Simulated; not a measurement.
# CuNiAu: convergence with k mesh

Input of the first run (k mesh 3 × 3 × 2); the others differ in this setting and in those tied to it:

input.yaml

```yaml
crystal:
  lattice:
    - [2.7458229106, 0.0, 0.0]
    - [-1.3729114553, 2.3779523948, 0.0]
    - [0.0, 0.0, 6.3409791168]
  atoms:
    - { symbol: Au, position: [0.3333333333, 0.6666666667, 0.997856] }
    - { symbol: Cu, position: [0.0, 0.0, 0.350923], spin: 0.6 }
    - { symbol: Ni, position: [0.6666666667, 0.3333333333, 0.651221], spin: 1.0 }
hamiltonian:
  xc: pbe
  pseudopotentials: { kind: nc }
magnetization:
  spin_polarized: true
kpoints:
  mp_grid: { grid: [3, 3, 2] }
scf:
  occupations: { method: gaussian, width: 0.1 }
output:
  forces: true
  stress: true
  eigenvalues: true
```

Potentials or basis: NC.

Launch:

```sh
$ dft run input.yaml --threads 2 --pin off --max-ram 5632MiB --backend cpu --events-out ev --progress --plain --runs-dir out
```

The cell comes from a database or a generator and needn't be the stable form of this composition.

Hardware: 2 threads of Intel(R) Xeon(R) Platinum 8488C (Sapphire Rapids), with other jobs on the host.

Problem. The values tried are 3 × 3 × 2, 4 × 4 × 2, 5 × 5 × 2, 6 × 6 × 3, 8 × 8 × 3, 10 × 10 × 4, 13 × 13 × 5, 15 × 15 × 6, 18 × 18 × 7, loosest first. From which on does the pressure stay within 0.1 GPa of the tightest run that finished?

Solution. From 13 × 13 × 5 on.

```
     k mesh  energy less the tightest run, at zero smearing (meV/atom)  pressure (GPa)  largest force (eV/Å)  absolute moment (μB)  SCF cycles  CPU time (s)  peak memory (GiB)
  3 × 3 × 2                                                    -144.59            1.20                 0.126                  0.77          20           8.5               0.46
  4 × 4 × 2                                                      67.09            0.81                 0.050                  0.00          21            11               0.47
  5 × 5 × 2                                                     -23.61            2.12                 0.126                  0.72          17            13               0.48
  6 × 6 × 3                                                      -2.00            0.54                 0.023                  0.08          20            24                0.5
  8 × 8 × 3                                                       1.51            0.96                 0.007                  0.29          19            33               0.58
10 × 10 × 4                                                      -0.65            1.11                 0.013                  0.28          20            66               0.75
13 × 13 × 5                                                       0.94            1.20                 0.031                  0.27          23           140                  1
15 × 15 × 6                                                       1.25            1.26                 0.031                  0.31          23           270                1.4
18 × 18 × 7                                                       0.00            1.26                 0.032                  0.36          19           290                  2
```

Against the tightest run, the largest force stays within 0.005 eV/Å from 13 × 13 × 5 on. Not settled before the last step: the energy (to 1 meV/atom), the absolute moment (to 0.02 μB). Meshes of other sizes hit other points, so gaps and Fermi surfaces needn't settle smoothly. The tightest run that finished is the yardstick and may itself not be fully converged.

The run has no spin-orbit coupling, so splittings on Au are missing.
